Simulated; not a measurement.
Calculated electric field gradients for ZrO2

The cell is a structure deposited in the COD, its atoms then relaxed with PBE in this cell.

Space group Pca2_1 (No. 29); a = 5.2600, b = 5.0680, c = 5.0770 Å.

```
site  Wyckoff  site symmetry       x       y       z
  Zr       4a              1  0.9690  0.7329  0.7535
  O5       4a              1  0.6315  0.9287  0.8894
  O9       4a              1  0.7672  0.4610  0.0011
```

One atom of each set is listed.

Computed with an electronic-structure code: DFT, PBE, plane waves and PAW, scalar-relativistic, 420 eV cutoff, Γ-centred 4×5×5 k-points, Fermi–Dirac smearing 0.02 eV.

C_Q = eQV_zz/h, which is 24.18 MHz for Q = 1 b and V_zz = 10²¹ V/m²; η = (V_xx − V_yy)/V_zz.

⁹¹Zr: I = 5/2, Q = -176.0 mb; ¹⁷O: I = 5/2, Q = -25.58 mb. Nuclear quadrupole moments: year-2017 set (Pyykkö).

```
site  atoms                               first shell  V_xx, V_yy, V_zz (10²¹ V/m²)     η  C_Q (MHz)
  Zr      4                        7 O at 2.04–2.26 Å            -0.39, -4.03, 4.42  0.82      -18.8
  O5      4  3 Zr at 2.04–2.16 Å; also 1 Zr at 3.28 Å             0.44, 2.09, -2.53  0.65       1.57
  O9      4                       4 Zr at 2.13–2.26 Å            -0.80, -1.28, 2.09  0.23      -1.29
```

At this cell the PBE pressure is 6 GPa, so with PBE the cell would grow if it were relaxed. Without spin–orbit coupling (the program notes it for Zr) the gradients can shift by some per cent, and by up to a factor of two, as the program warns.

The relaxation (6 steps) took 1.7 min of wall time (1.7 min of CPU time) and 0.5 GiB at its peak, on 1 thread of Arm Neoverse V1 (aarch64; 8 cores open to the job, memory cap 2.5 GiB, no GPU), a shared host with a load of 0.7 a core.
